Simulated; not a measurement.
# AlCu: altered inputs and their outcomes

Aim, for AlCu: alter the input in ways that users do by mistake, and trace each outcome to its cause.

Computed with an electronic-structure code (DFT PBE, scalar-relativistic, plane waves, PAW for the base; runs at other levels say so in their headings and inputs, unless a step's input says otherwise).

3 further runs of the same task are left out: 2 for a broken database entry, 1 set aside as unsound or not needed.

## (1) The system as given

It takes space group C2/m (No. 12, monoclinic). Conventional cell: a = 12.065 Å, b = 4.105 Å, c = 6.913 Å, α = 90.00°, β = 124.95°, γ = 90.00°. Around Al (site symmetry 2/m) lie 6 Cu at 2.42 to 2.58 Å. Around Al (site symmetry m) lie 6 Cu at 2.41 to 2.68 Å. Around Al (site symmetry m) lie 7 Cu at 2.47 to 2.73 Å and 1 Al at 2.75 Å. Cu (site symmetry 2/m) is surrounded by 6 Al at 2.47 to 2.59 Å and 4 Cu at 2.53 to 2.57 Å. Cu (site symmetry m) is surrounded by 6 Al at 2.41 to 2.68 Å and 4 Cu at 2.53 to 2.65 Å. Cu (site symmetry m) has 7 Al at 2.54 to 2.73 Å and 4 Cu at 2.57 to 2.65 Å as nearest neighbours.

Structure file:

```cif
data_structure
_symmetry_space_group_name_H-M 'C2/m'
_symmetry_Int_Tables_number 12
_cell_length_a 12.0653
_cell_length_b 4.1050
_cell_length_c 6.9130
_cell_angle_alpha 90.000
_cell_angle_beta 124.953
_cell_angle_gamma 90.000
_cell_volume 280.63
loop_
_atom_site_label
_atom_site_type_symbol
_atom_site_symmetry_multiplicity
_atom_site_Wyckoff_symbol
_atom_site_fract_x
_atom_site_fract_y
_atom_site_fract_z
_atom_site_occupancy
Al1 Al 2 d 0.00000 0.50000 0.50000 1
Al2 Al 4 i 0.15500 0.00000 0.85300 1
Al3 Al 4 i 0.38200 0.00000 0.77700 1
Cu1 Cu 2 a 0.00000 0.00000 0.00000 1
Cu2 Cu 4 i 0.75600 0.50000 0.27200 1
Cu3 Cu 4 i 0.10900 0.00000 0.44600 1
```

Source of the structure: the Crystallography Open Database. It is taken as it stands there.

## (2) The base input

File input.yaml:

```yaml
crystal:
  lattice:
    - [6.0326693261, -2.0525, 0.0]
    - [6.0326693261, 2.0525, 0.0]
    - [-3.9605040429, 0.0, 5.6660371475]
  atoms:
    - { symbol: Al, position: [0.5, 0.5, 0.5] }
    - { symbol: Al, position: [0.155, 0.155, 0.853] }
    - { symbol: Al, position: [0.845, 0.845, 0.147] }
    - { symbol: Al, position: [0.382, 0.382, 0.777] }
    - { symbol: Al, position: [0.618, 0.618, 0.223] }
    - { symbol: Cu, position: [0.0, 0.0, 0.0] }
    - { symbol: Cu, position: [0.256, 0.256, 0.272] }
    - { symbol: Cu, position: [0.744, 0.744, 0.728] }
    - { symbol: Cu, position: [0.109, 0.109, 0.446] }
    - { symbol: Cu, position: [0.891, 0.891, 0.554] }
basis:
  ecutwfc: 420
kpoints:
  mp_grid: { grid: [10, 10, 10] }
hamiltonian:
  xc: pbe
scf:
  occupations: { method: gaussian, width: 0.1 }
output:
  forces: true
  stress: true
  eigenvalues: true
  populations: true
```

It was run beforehand and gave: -3581.5522 eV/atom at zero smearing, pressure 0.67 GPa, largest force 0.591 eV/Å, no gap on the mesh, in 8 SCF cycles and 44 s.

The trials below also drop the population analysis, and some take a cap on SCF cycles, a coarser mesh or a wider smearing so that they end quickly.

## (3) Trial 1: an altered input

input.yaml, as its differences from that of step 2:

```diff
@@ -28,2 +28,3 @@
   eigenvalues: true
-  populations: true
+magnetization:
+  spin_orbit: true
```

Launch:

```
$ dft run input.yaml --threads 2 --pin off --max-ram 5120MiB --backend cpu --events-out ev --progress --plain --runs-dir out
```

The program printed:

```text
Error: inconsistent input (magnetization.spin_orbit, magnetization.noncollinear): true requires noncollinear: true — spin–orbit coupling acts on 2-spinor wavefunctions; set both flags
```

Wall time 0.02 s (2 threads of Intel Xeon 6975P-C (Granite Rapids), shared host); peak memory 0.039 GiB.

**Diagnosis.** The program refused the input before any cycle. The fault is spin-orbit coupling without non-collinear spin. The coupling acts on two-component spinors. Remedy: the spin-orbit key removed, as no coupling was intended (to keep it, non-collinear spin must be switched on).

## (4) Trial 2

input.yaml, as its differences from that of step 2:

```diff
@@ -24,2 +24,3 @@
   occupations: { method: gaussian, width: 0.1 }
+  max_iter: 3
 output:
@@ -28,2 +29 @@
   eigenvalues: true
-  populations: true
```

Launch:

```
$ dft run input.yaml --threads 2 --pin off --max-ram 5120MiB --backend cpu --events-out ev --progress --plain --runs-dir out
```

The program printed:

```text
Warning: RAYON_NUM_THREADS=2 ignored (pool sized by the plan → 2); use --threads N
Engine: dft, x86_64-unknown-linux-gnu
Pseudopotentials: kind: paw
Pseudopotential: Al, paw, valence charge 3, recommended cutoff 420 eV (normal), Al.paw
Pseudopotential: Cu, paw, valence charge 19, recommended cutoff 420 eV (normal), Cu.paw
Functional definition: PBE
  parameter kappa = 0.804
  parameter beta = 0.06672455060314922
  exchange = pbe_x(kappa = kappa, mu = beta*pi^2/3)
  correlation = pbe_c(beta = beta)
Crystal: 10 atoms, lattice volume = 140.314 Å³
Basis set: ecut = 420 eV, 2765 PW (Γ), exchange–correlation on 90×90×96 points (8 copies of the dense FFT grid, shifted against one another)
Bands: 66, of which v1, the nominal top of the filled ones, is band 55 counted from 1 (54 counted from 0)
Symmetry: 4 space group operations
Space group: C2/m (ITA 12), of the structure as read, at distance tolerance 5.2e-5 Å
k-points: 282 of 1000
Non-local potential: Al, projectors of the file, l = 0: 2, l = 1: 2, l = 2: 1
Non-local potential: Cu, projectors of the file, l = 0: 3, l = 1: 2, l = 2: 3, l = 3: 1
PAW form: soft (Blöchl's): semilocal exchange-correlation on the pseudo side does not see the compensation charge
PAW one-centre angular grid: Al, 110 points (default); XC on 64 Gauss nodes
PAW one-centre angular grid: Cu, 590 points (default); XC on 64 Gauss nodes
Initial density: superposition of atomic densities (neutral atoms: chi_scale 0, normalization atom), corrected by the library's trained network
Initial wavefunctions: pseudopotential atomic-orbital guess
Functional: x = pbe(κ = 0.804, μ = 0.2195149727645171), c = pbe(β = 0.06672455060314922)
SCF iter   1: F=—  HF=-35815.527187 eV  |F-HF|=—  |Δ(HF+E_count)|=         —  Δρ=2.51e-3  dr2=6.93e-3  ethr=1.77e-3  ⟨swp⟩=5.6  Hψ=177383  notcnv=0
preconditioner: auto → Kerker (q_TF=auto, 2.620 Å⁻¹)  [metal: Δε(μ)=0.007 eV  Ē_g=7.420 eV  σ=0.100 eV  W_gap=0.04  n_scr=46 (ndim 8)  ℏωp=26.2 eV  f_vac=0.000  D(μ)=1.79/eV (n_scr^D=6)]
SCF iter   2: F=—  HF=-35815.526835 eV  |F-HF|=—  |Δ(HF+E_count)|=   3.52e-4  Δρ=1.09e-3  dr2=2.01e-3  ethr=6.30e-6  ⟨swp⟩=3.6  Hψ=91796  notcnv=0
SCF iter   3: F=—  HF=-35815.526784 eV  |F-HF|=—  |Δ(HF+E_count)|=   5.11e-5  Δρ=7.35e-4  dr2=9.44e-4  ethr=1.83e-6  ⟨swp⟩=3.6  Hψ=69591  notcnv=0
Error: did not converge after 3 iterations: dr2 = 9.44e-4 (threshold 1.00e-7), under the density mixer `msr1`, which `scf.mixing.algorithm: auto` chose by the deck's other keys (type `scf.mixing.algorithm: msr1` to keep it); raise `scf.max_iter`, which need not help a stalled SCF, or adjust the mixing (`scf.mixing`) or, under a smearing, its width (`scf.occupations.width`, in either direction: another width is another result); this SCF holds its density and magnetisation to the symmetry operations that it keeps, and cannot end on a state that breaks one of them: if the state sought breaks one, re-run with `crystal.symmetry.detect: false`, without `crystal.symmetry.time_reversal: true`, on a non-collinear deck whose state breaks time reversal, with `crystal.symmetry.time_reversal: false` beside it (there exact exchange or a DFT+U term alone can polarise the run; a magnetic state wants starting moments), where the deck allows it (that run may end on another state, and need not converge either); this run sums exchange and correlation on more points than the dense box has (`basis.xc_grid`), where a deck that converges on the dense box may not converge: try another level (where the key is left out runs that use forces, runs that use the stress, dielectric runs by a finite field, finite-displacement phonons, runs of phonons.displacement_patterns under a GGA or a meta-GGA, phonons by method: dfpt, dielectric runs by the response, runs on support functions, runs on PAW files under a meta-GGA or a hybrid on one, runs at kind: all_electron or under a hybrid on a GGA, runs under a text's formulas of a gradient, and runs on PAW files that evaluate rPW86 or Becke's exchange or LYP's correlation can take a finer level, which can go by the root key accuracy; a number is taken as typed), or, where it is served, `1`, the dense box, on which forces and the stress change with where the atoms sit on the grid; a lower level also moves a field's Born charges, by the response (dielectric, § Limitations, in the input reference) or by a finite field; under a meta-GGA, try another mixer (`scf.mixing.algorithm: anderson` or `broyden`); mind that the stability of the state on which such a run converges can go unchecked at the default of `scf.lower_state_search`; see `basis.xc_grid`, Limitations — the other mixer that `auto` picks from is left to try (`scf.mixing.algorithm: broyden`); it can need more iterations, either can converge an SCF that the other leaves open, and the two can end on different states; the input reference at `scf.mixing.algorithm` says more, and from which start to try it
```

It took 30 s on 2 threads of Intel Xeon 6975P-C (Granite Rapids), shared host; peak memory 1.7 GiB.

Cause: The run ended without meeting its threshold. The fault is too few SCF iterations allowed. The limit came before the density residual met its threshold. The cure is a higher limit, or the default one.

## (5) Trial 3: the input is changed

input.yaml, as its differences from that of step 2:

```diff
@@ -24,2 +24,4 @@
   occupations: { method: gaussian, width: 0.1 }
+  max_iter: 12
+  convergence: { dr2_threshold: "1e-19 eV" }
 output:
@@ -28,2 +30 @@
   eigenvalues: true
-  populations: true
```

Launch:

```
$ dft run input.yaml --threads 2 --pin off --max-ram 5120MiB --backend cpu --events-out ev --progress --plain --runs-dir out
```

The program printed:

```text
Warning: RAYON_NUM_THREADS=2 ignored (pool sized by the plan → 2); use --threads N
Engine: dft, x86_64-unknown-linux-gnu
Pseudopotentials: kind: paw
Pseudopotential: Al, paw, valence charge 3, recommended cutoff 420 eV (normal), Al.paw
Pseudopotential: Cu, paw, valence charge 19, recommended cutoff 420 eV (normal), Cu.paw
Functional definition: PBE
  parameter kappa = 0.804
  parameter beta = 0.06672455060314922
  exchange = pbe_x(kappa = kappa, mu = beta*pi^2/3)
  correlation = pbe_c(beta = beta)
Crystal: 10 atoms, lattice volume = 140.314 Å³
Basis set: ecut = 420 eV, 2765 PW (Γ), exchange–correlation on 90×90×96 points (8 copies of the dense FFT grid, shifted against one another)
Bands: 66, of which v1, the nominal top of the filled ones, is band 55 counted from 1 (54 counted from 0)
Symmetry: 4 space group operations
Space group: C2/m (ITA 12), of the structure as read, at distance tolerance 5.2e-5 Å
k-points: 282 of 1000
Non-local potential: Al, projectors of the file, l = 0: 2, l = 1: 2, l = 2: 1
Non-local potential: Cu, projectors of the file, l = 0: 3, l = 1: 2, l = 2: 3, l = 3: 1
PAW form: soft (Blöchl's): semilocal exchange-correlation on the pseudo side does not see the compensation charge
PAW one-centre angular grid: Al, 110 points (default); XC on 64 Gauss nodes
PAW one-centre angular grid: Cu, 590 points (default); XC on 64 Gauss nodes
Initial density: superposition of atomic densities (neutral atoms: chi_scale 0, normalization atom), corrected by the library's trained network
Initial wavefunctions: pseudopotential atomic-orbital guess
Functional: x = pbe(κ = 0.804, μ = 0.2195149727645171), c = pbe(β = 0.06672455060314922)
SCF iter   1: F=—  HF=-35815.527077 eV  |F-HF|=—  |Δ(HF+E_count)|=         —  Δρ=2.83e-3  dr2=8.35e-3  ethr=1.77e-3  ⟨swp⟩=6.9  Hψ=74810  notcnv=0  defer=212
preconditioner: auto → Kerker (q_TF=auto, 2.620 Å⁻¹)  [metal: Δε(μ)=0.007 eV  Ē_g=7.420 eV  σ=0.100 eV  W_gap=0.04  n_scr=46 (ndim 8)  ℏωp=26.2 eV  f_vac=0.000  D(μ)=1.79/eV (n_scr^D=6)]
SCF iter   2: F=—  HF=-35815.526924 eV  |F-HF|=—  |Δ(HF+E_count)|=   1.53e-4  Δρ=1.19e-3  dr2=2.19e-3  ethr=7.59e-6  ⟨swp⟩=2.0  Hψ=30207  notcnv=0  defer=269
SCF iter   3: F=—  HF=-35815.526790 eV  |F-HF|=—  |Δ(HF+E_count)|=   1.33e-4  Δρ=7.47e-4  dr2=1.09e-3  ethr=1.99e-6  ⟨swp⟩=2.3  Hψ=27096  notcnv=0  defer=269
SCF iter   4: F=—  HF=-35815.526654 eV  |F-HF|=—  |Δ(HF+E_count)|=   1.37e-4  Δρ=1.61e-4  dr2=1.16e-4  ethr=9.89e-7  ⟨swp⟩=2.4  Hψ=26615  notcnv=0  defer=269
SCF iter   5: F=—  HF=-35815.526631 eV  |F-HF|=—  |Δ(HF+E_count)|=   2.24e-5  Δρ=1.72e-4  dr2=3.24e-5  ethr=1.05e-7  ⟨swp⟩=2.0  Hψ=26528  notcnv=0  defer=269
SCF iter   6: F=—  HF=-35815.526645 eV  |F-HF|=—  |Δ(HF+E_count)|=   1.36e-5  Δρ=8.73e-5  dr2=8.39e-6  ethr=2.94e-8  ⟨swp⟩=2.0  Hψ=26152  notcnv=0  defer=269
SCF iter   7: F=—  HF=-35815.526617 eV  |F-HF|=—  |Δ(HF+E_count)|=   2.81e-5  Δρ=1.96e-5  dr2=5.98e-7  ethr=7.63e-9  ⟨swp⟩=2.0  Hψ=25182  notcnv=0  defer=269
SCF iter   8: F=—  HF=-35815.526617 eV  |F-HF|=—  |Δ(HF+E_count)|=   1.86e-8  Δρ=4.52e-6  dr2=2.95e-8  ethr=5.43e-10  ⟨swp⟩=2.0  Hψ=26844  notcnv=0  defer=269
SCF iter   9: F=—  HF=-35815.526617 eV  |F-HF|=—  |Δ(HF+E_count)|=   3.57e-9  Δρ=4.09e-6  dr2=1.40e-8  ethr=2.68e-11  ⟨swp⟩=2.0  Hψ=32917  notcnv=0  defer=269
SCF iter  10: F=—  HF=-35815.526617 eV  |F-HF|=—  |Δ(HF+E_count)|=   1.16e-9  Δρ=2.04e-6  dr2=4.70e-9  ethr=1.27e-11  ⟨swp⟩=5.8  Hψ=66690  notcnv=0
SCF iter  11: F=—  HF=-35815.526617 eV  |F-HF|=—  |Δ(HF+E_count)|=  6.18e-10  Δρ=6.96e-7  dr2=6.13e-10  ethr=4.28e-12  ⟨swp⟩=1.0  Hψ=45234  notcnv=0
SCF iter  12: F=—  HF=-35815.526617 eV  |F-HF|=—  |Δ(HF+E_count)|=  1.09e-10  Δρ=1.69e-7  dr2=4.56e-11  ethr=1.00e-12  ⟨swp⟩=1.0  Hψ=43785  notcnv=0
Error: did not converge after 12 iterations: dr2 = 4.56e-11 (threshold 1.00e-19), under the density mixer `msr1`, which `scf.mixing.algorithm: auto` chose by the deck's other keys (type `scf.mixing.algorithm: msr1` to keep it); raise `scf.max_iter`, which need not help a stalled SCF, or adjust the mixing (`scf.mixing`) or, under a smearing, its width (`scf.occupations.width`, in either direction: another width is another result); this SCF holds its density and magnetisation to the symmetry operations that it keeps, and cannot end on a state that breaks one of them: if the state sought breaks one, re-run with `crystal.symmetry.detect: false`, without `crystal.symmetry.time_reversal: true`, on a non-collinear deck whose state breaks time reversal, with `crystal.symmetry.time_reversal: false` beside it (there exact exchange or a DFT+U term alone can polarise the run; a magnetic state wants starting moments), where the deck allows it (that run may end on another state, and need not converge either); this run sums exchange and correlation on more points than the dense box has (`basis.xc_grid`), where a deck that converges on the dense box may not converge: try another level (where the key is left out runs that use forces, runs that use the stress, dielectric runs by a finite field, finite-displacement phonons, runs of phonons.displacement_patterns under a GGA or a meta-GGA, phonons by method: dfpt, dielectric runs by the response, runs on support functions, runs on PAW files under a meta-GGA or a hybrid on one, runs at kind: all_electron or under a hybrid on a GGA, runs under a text's formulas of a gradient, and runs on PAW files that evaluate rPW86 or Becke's exchange or LYP's correlation can take a finer level, which can go by the root key accuracy; a number is taken as typed), or, where it is served, `1`, the dense box, on which forces and the stress change with where the atoms sit on the grid; a lower level also moves a field's Born charges, by the response (dielectric, § Limitations, in the input reference) or by a finite field; under a meta-GGA, try another mixer (`scf.mixing.algorithm: anderson` or `broyden`); mind that the stability of the state on which such a run converges can go unchecked at the default of `scf.lower_state_search`; see `basis.xc_grid`, Limitations — the other mixer that `auto` picks from is left to try (`scf.mixing.algorithm: broyden`); it can need more iterations, either can converge an SCF that the other leaves open, and the two can end on different states; the input reference at `scf.mixing.algorithm` says more, and from which start to try it
```

Wall time 44 s (2 threads of Intel Xeon 6975P-C (Granite Rapids), shared host); peak memory 1.7 GiB.

Cause: The run did not converge. The fault is an SCF threshold too tight for the iterations allowed. The residual can't fall so far within the iterations allowed. The cure is the default threshold.

## (6) Trial 4

input.yaml, as its differences from that of step 2:

```diff
@@ -22,2 +22,3 @@
   xc: pbe
+  hubbard: { sites: [{ species: Fe, l: d, u_eff: 4.0 }] }
 scf:
@@ -28,2 +29 @@
   eigenvalues: true
-  populations: true
```

Launch:

```
$ dft run input.yaml --threads 2 --pin off --max-ram 5120MiB --backend cpu --events-out ev --progress --plain --runs-dir out
```

The program printed:

```text
Error: inconsistent input (hamiltonian.hubbard.sites[].species, crystal.atoms): hamiltonian.hubbard: Fe is not a species of this cell
```

Wall time 0.06 s (2 threads of Intel Xeon 6975P-C (Granite Rapids), shared host); peak memory 0.096 GiB.

Cause: The input was turned down. The fault is a Hubbard U on a species that isn't in the cell. The entry names no atom of the cell. Remedy: the entry removed.

## (7) Results

| quantity | value |
| --- | --- |
| trial 1 | spin-orbit coupling without non-collinear spin: refused |
| trial 2 | too few SCF iterations allowed: not converged |
| trial 3 | an SCF threshold too tight for the iterations allowed: not converged |
| trial 4 | a Hubbard U on a species that isn't in the cell: refused |

**Reading.** The listed cell is far from this method's equilibrium (0.7 GPa, forces up to 0.59 eV/Å), so its values are not those of the relaxed crystal. Of the 4 altered inputs in this session: 2 refused and 2 not converged or ended by an error.
